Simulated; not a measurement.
Relaxed lattice of InGaAs2 against the k-mesh

Method: DFT PBE, scalar-relativistic, plane waves, PAW. Each run relaxes cell and atoms to zero pressure from this start:

```cif
data_structure
_symmetry_space_group_name_H-M 'P 1'
_symmetry_Int_Tables_number 1
_cell_length_a 7.3197
_cell_length_b 7.3197
_cell_length_c 7.3197
_cell_angle_alpha 33.580
_cell_angle_beta 33.580
_cell_angle_gamma 33.580
_cell_volume 106.87
loop_
_atom_site_label
_atom_site_type_symbol
_atom_site_fract_x
_atom_site_fract_y
_atom_site_fract_z
_atom_site_occupancy
In1 In 0.62486 0.62486 0.62486 1
Ga1 Ga 0.12479 0.12479 0.12479 1
As1 As 0.00475 0.00475 0.00475 1
As2 As 0.49560 0.49560 0.49560 1
```

* plane-wave cutoff: 420 eV
* occupation rule: Gaussian smearing, 0.1 eV
* spin treatment: unpolarised

Lengths are those of the conventional cell, space group R3m.

| k-mesh | a (Å) | c (Å) | volume (Å³/atom) | gap on mesh (eV) |
| --- | --- | --- | --- | --- |
| 1×1×1 | 5.358 | 14.961 | 30.99 | metal |
| 3×3×3 | 4.292 | 20.364 | 27.08 | 0.08 |
| 6×6×6 | 4.224 | 20.723 | 26.68 | metal |
| 12×12×12 | 4.221 | 20.741 | 26.66 | metal |

Cost: 4 runs of about 12 core-minutes in all, on Intel Xeon Processor @ 2.50GHz (Skylake/Cascade Lake) (shared hosts).